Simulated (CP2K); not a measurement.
**NiSe (Sederholmite) under changes of volume**

One of the cells (15.545 Å³/atom); the others are scaled copies at fixed shape and fractional positions:

```
Se Ni
1.0
     3.66130    0.00000    0.00000
    -1.83065    3.17078    0.00000
     0.00000    0.00000    5.35620
Se Ni
2 2
Direct
  0.66667 0.33333 0.75000
  0.33333 0.66667 0.25000
  0.00000 0.00000 0.50000
  0.00000 0.00000 0.00000
```

| Property | Result |
| --- | --- |
| Program | CP2K 2026.2 |
| Functional | PBE |
| Potentials or basis | POTENTIAL_UZH Se GTH-PBE-q6, Ni GTH-PBE-q18; TZVP-MOLOPT-PBE-GTH basis |
| Density cutoff | 8844 eV |
| k mesh | 8 × 8 × 5 |
| Occupations | fermi-dirac, width 0.05 eV |
| Spin | collinear spin, ferromagnetic start |
| Starting moments | [0.0, 0.0, 1.0, 1.0] μB |

```csv
volume (Å³/atom),energy over the lowest point (meV/atom),pressure (GPa)
14.613,30.19,9.8
14.923,14.32,6.6
15.234,4.31,3.8
15.545,0.04,1.2
15.856,0.00,-1.1
16.167,4.13,-3.1
16.478,?,?
```

Task: What does the run at 16.478 Å³/atom give?

Result: Energy over the lowest point 11.98 meV/atom; pressure -4.9 GPa.

Worked out: A Birch-Murnaghan fit of order 3 (a polynomial in V^(-2/3)) to the other rows has its minimum at 15.69 Å³/atom with B0 = V·E''(V) = 111 GPa and B' = 6.5 at fixed shape and positions, which overstates the stiffness. It gives 11.60 meV/atom at 16.478 Å³/atom, against the run's 11.98, and -dE/dV = -4.6 GPa, against -4.9.

Energies are extrapolated to zero smearing.

Caveats: the basis of atomic orbitals isn't converged, which shifts pressures, moduli and gaps.

Timing: 7 timed runs behind this (PBE single point; inputs of 4 atoms) took 2.4 to 4 min of wall time each (median 3.6 min), on one thread of Arm Neoverse V1. Launch command: `OMP_NUM_THREADS=1 cp2k.psmp -i nise_eos.inp -o nise_eos.out`. The hosts were shared with other jobs, which can slow a run.
